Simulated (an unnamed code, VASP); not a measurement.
## CdTe: VASP beside the unnamed code

INCAR

```
SYSTEM = CdTe
PREC = Accurate ; ENCUT = 600
EDIFF = 1E-6 ; ISMEAR = -1
SIGMA = 0.05 ; LREAL = .FALSE.
LASPH = .TRUE. ; NELM = 60
ALGO = Normal ; ISIF = 3
LWAVE = .FALSE. ; LCHARG = .FALSE.
GGA = B5 ; ALDAX = 1.0
AGGAX = 1.0 ; AGGAC = 1.0
ALDAC = 0.0 ; IBRION = 2
NSW = 80 ; EDIFFG = -0.02
```

Contents of KPOINTS:

```
Automatic mesh
0
G
  7 7 7
  0 0 0
```

POSCAR

```
CdTe
1.0
    0.0000000000      3.2050000000      3.2050000000
    3.2050000000      0.0000000000      3.2050000000
    3.2050000000      3.2050000000      0.0000000000
Te Cd
1 1
Direct
    0.7500000000      0.7500000000      0.7500000000
    0.0000000000      0.0000000000      0.0000000000
```

Contents of input.yaml:

```yaml
crystal:
  lattice:
    - [0.0, 3.205, 3.205]
    - [3.205, 0.0, 3.205]
    - [3.205, 3.205, 0.0]
  atoms:
    - { symbol: Te, position: [0.75, 0.75, 0.75] }
    - { symbol: Cd, position: [0.0, 0.0, 0.0] }
kpoints:
  mp_grid: { grid: [7, 7, 7] }
scf:
  occupations: { method: fermi_dirac, width: 0.05 }
hamiltonian:
  xc: blyp
  pseudopotentials: { kind: all_electron, lapw: { basis_error: 0.001 } }
output:
  forces: true
  stress: true
relax:
  f_tol: 0.02
  max_steps: 60
  cell: {}
```

Alike in both runs: task relaxation of cell and atoms; functional BLYP; k mesh 7 × 7 × 7; occupations fermi-dirac, width 0.05 eV; no spin polarisation.

|  | VASP | unnamed code |
| --- | --- | --- |
| version | VASP 6.6.1 | unnamed code |
| potentials or method | VASP PAW PBE potentials, release 64 (Te, Cd) | all-electron LAPW, scalar-relativistic |
| plane-wave cutoff (eV) | 600 | see its input |

|  | VASP | unnamed code | unnamed code less VASP |
| --- | --- | --- | --- |
| relaxed volume (Å³/atom) | 38.82 | 38.67 | -0.147 |
| relaxed cell length with the largest relative difference (Å) | 4.788 | 4.782 | -0.0061 |
| energy change over the relaxation (meV/atom) | -114 | -107 | +7.6 |

The unnamed code ran all-electron here, so the differences hold the error of VASP's frozen core and of both bases.

Caveats: the volume moved by over 15 %; the PAW data sets were made with another functional, which shifts forces and pressure a little (VASP); the volume moved by +18 % from the deposited cell, more than functionals usually miss (VASP); the volume moved by +17 % from the deposited cell, more than functionals usually miss (unnamed code). Zero-point motion and thermal expansion aren't in these numbers. BLYP gives volumes clearly too large for solids.

How long it took:

|  | VASP | unnamed code |
| --- | --- | --- |
| wall time | not given | 82 s |
| run on | 1 core | 1 thread |
| processor | AMD EPYC 7R13 | Intel Xeon at 2.5 GHz (Skylake/Cascade Lake) |
| launch command | `mpirun -np 1 vasp_std > vasp.out` | `dft run input.yaml --threads 1 --pin off --max-ram 3072MiB --backend cpu --events-out ev --progress --plain --runs-dir out` |

Each time is that of a single run on a host shared with other jobs, which can slow it. The unnamed code's time covers its whole relaxation, of 5 steps. The unnamed code was a development build. These times show the scale of the cost.
